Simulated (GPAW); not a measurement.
Set up this calculation in GPAW 26.7.0, as an ASE script.

* Task: relaxation of cell and atoms
* Functional: PBEsol
* Potentials or basis: PAW data sets generated in the run's folder for this functional
* Cutoff: 800 eV
* Basis: pw
* k mesh: 5 × 5 × 5
* Occupations: fermi-dirac, width 0.05 eV
* Spin: no spin polarisation
* Maxiter: 150
* Optimizer: BFGS
* Fmax: 0.02 eV/Å
* Max steps: 60
* Convergence: density=1e-05 forces=0.0001

The system is BaTiO3.

```xyz
5
Lattice="3.9998 0.0000 0.0000 0.0000 3.9998 0.0000 0.0000 0.0000 4.0180" Properties=species:S:1:pos:R:3 pbc="T T T"
Ba    0.0000    0.0000    0.0000
Ti    1.9999    1.9999    1.9688
O     0.0000    1.9999    2.0773
O     1.9999    0.0000    2.0773
O     1.9999    1.9999    0.0763
```

One way to write it, as run:

run.py

```python
from ase import Atoms
from ase.filters import FrechetCellFilter
from ase.io import write
from ase.optimize import BFGS
from gpaw import GPAW, PW, setup_paths

setup_paths.insert(0, '.')

atoms = Atoms(['Ba', 'Ti', 'O', 'O', 'O'],
              cell=[[3.9998, 0.0, 0.0],
                    [0.0, 3.9998, 0.0],
                    [0.0, 0.0, 4.018]],
              scaled_positions=[[0.0, 0.0, 0.0],
                                [0.5, 0.5, 0.49],
                                [0.0, 0.5, 0.517],
                                [0.5, 0.0, 0.517],
                                [0.5, 0.5, 0.019]],
              pbc=True)

calc = GPAW(mode=PW(800),
            xc='PBEsol',
            kpts={'size': (5, 5, 5), 'gamma': True},
            occupations={'name': 'fermi-dirac', 'width': 0.05},
            nbands=36,
            convergence={'density': 1e-05, 'forces': 0.0001},
            maxiter=150,
            txt='gpaw.txt')
atoms.calc = calc
opt = BFGS(FrechetCellFilter(atoms), trajectory='relax.traj', logfile='-')
done = opt.run(fmax=0.02, steps=60)
calc.write('gs.gpw')
write('result.traj', atoms)
print('Converged:', done)
print('Cell:', atoms.cell.cellpar().round(4))
print('Volume:', round(atoms.get_volume(), 4))
print(atoms.get_scaled_positions().round(5))
```

Potentials or basis: PAW data sets generated in the run's folder for this functional, pw.

Run with:

```bash
$ gpaw-setup -f PBEsol Ba O Ti
$ OMP_NUM_THREADS=1 python run.py
```

It gave:

```
Relaxed volume                         : 12.76 Å³/atom
Relaxed cell                           : a = 3.968 Å, b = 3.968 Å, c = 4.053 Å, α = 90.00°, β = 90.00°, γ = 90.00°
Space group after relaxing (to 0.05 Å) : P4mm (No. 99)
Energy gained by relaxing              : 2.4 meV/atom
Ionic steps                            : 13
Pressure after relaxing                : 0.0 GPa
Largest force after relaxing           : 0.015 eV/Å
Band gap on the k mesh                 : 1.99 eV, indirect (least direct gap 2.18 eV)
```

Caveat: the real-space grid changes only in steps as the cell moves; spin-orbit coupling is left out, which moves the levels of the heavy elements; an odd mesh through Γ misses points on the zone boundary, where band edges often lie.

Run time: 9.5 min on 1 thread of Arm Neoverse V1, with other jobs on the host, peak memory 0.32 GiB.
